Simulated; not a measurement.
Least gaps of 6 solids at two levels of theory, each on its r2SCAN cell, computed with an electronic-structure code; one solid is withheld. Hybrids mostly run on coarser meshes. The set is drawn from solids with one anion, without Pb, Bi, Tl or Hg, whose band edges agree at both levels. Calculated for a static, non-magnetic cell.

```csv
solid,PBE (eV),HSE06 (eV),"edges, PBE"
Rb2O (antifluorite),1.49,2.68,X → Γ
Ba2CaMoO6 (Fm-3m),2.18,3.46,Γ → X
KTaO3 (Pm-3m),2.22,3.57,R → Γ
CaTiO3 (Pnma),2.44,3.92,Γ
LuAlO3 (Pnma),5.94,7.76,Γ
```

(1) Fit a straight line y = a x + b, with x the PBE gap and y the HSE06 gap.

(2) RbNbO3 (Amm2) has a PBE gap of 2.43 eV. Predict its HSE06 gap.

(3) Is the correction a rigid shift, or does it grow with the gap?

Results:

(1) n = 5, Σx = 14.270, Σy = 21.390, Σx² = 53.138, Σxy = 75.121. Then a = (nΣxy − ΣxΣy)/(nΣx² − (Σx)²) = 1.134 and b = (Σy − aΣx)/n = +1.042 eV. The standard error of a is 0.022, and the residuals are Rb2O -0.05, Ba2CaMoO6 -0.05, KTaO3 +0.01, CaTiO3 +0.11, LuAlO3 -0.02 eV.

(2) 1.134 × 2.43 + (1.042) = 3.80 eV; the run gives 3.76 eV. The miss, -0.04 eV, is within the scatter of the fitted rows (largest residual 0.11 eV).

(3) The slope, 1.134 ± 0.022, differs from one by more than twice its error, so the correction grows with the gap; a rigid shift would be +1.42 eV. The row-by-row corrections run from +1.19 to +1.82 eV.

Spin-orbit coupling is left out, which matters wherever the heavy atoms make up the band edges.

The meshes of the hybrids are coarse, so their gaps aren't converged to the digits shown.

Time and hardware: 18 of the runs behind this (inputs of 3 to 20 atoms) took 3.2 s to 3.7 min of wall time each (median 28 s), on 2 threads of AMD EPYC 7R13 (Zen 3), where recorded, plus one NVIDIA H100 GPU for 10 of the runs. Some hosts were shared with other jobs. The program was a development build.
